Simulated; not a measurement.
# CsI (Pm-3m), two-dimensional strain map

Level of theory: DFT LDA, scalar-relativistic, plane waves, PAW. Settings: plane waves to 420 eV, k-mesh 6×6×6 (Γ-centred), Gaussian smearing 0.05 eV. Spin–orbit coupling is left out, which matters for the heavy elements here. No spin polarisation. Energies are free energies at this smearing, counted from the undisturbed cell; pressure is positive in compression.

Reference structure (as given, not relaxed at this level; it stands at -1.4 GPa):

```yaml
crystal:
  lattice:
    - [4.56670, 0.00000, 0.00000]
    - [0.00000, 4.56670, 0.00000]
    - [0.00000, 0.00000, 4.56670]
  atoms:
    - { symbol: Cs, position: [0.00000, 0.00000, 0.00000] }
    - { symbol: I, position: [0.50000, 0.50000, 0.50000] }
```

The cell is strained by p along both x and y and by q along z, fractional coordinates fixed. Points are written (p, q).

Energy above the undisturbed cell in meV/atom (a dash: not computed):

```
 p \ q  -0.080  -0.040  0.000  0.040  0.080
-0.080    26.4     1.9   -5.7    1.2   20.6
 0.000   -10.7       –    0.0      –   51.0
 0.080    83.2       –  105.4      –  159.3
```

Pressure in GPa:

```
 p \ q  -0.080  -0.040  0.000  0.040  0.080
-0.080     3.4     2.1    1.1    0.3   -0.4
 0.000    -0.4       –   -1.4      –   -2.0
 0.080    -1.9       –   -2.2      –   -2.4
```

Gap on the k-mesh in eV:

```
 p \ q  -0.080  -0.040  0.000  0.040  0.080
-0.080    3.47    3.42   3.30   3.11   2.88
 0.000    3.35       –   3.53      –   3.11
 0.080    2.57       –   2.85      –   2.92
```

Run times: 11 of the runs behind this (LDA single point; inputs of 2 atoms) needed 5.1 to 10 s of wall time each (median 7.7 s), on one thread (processor not recorded). Launch command: `dft run input.yaml --threads 1 --pin off --max-ram 1228MiB --backend cpu --events-out ev --progress --plain --runs-dir out`. The program was a development build.
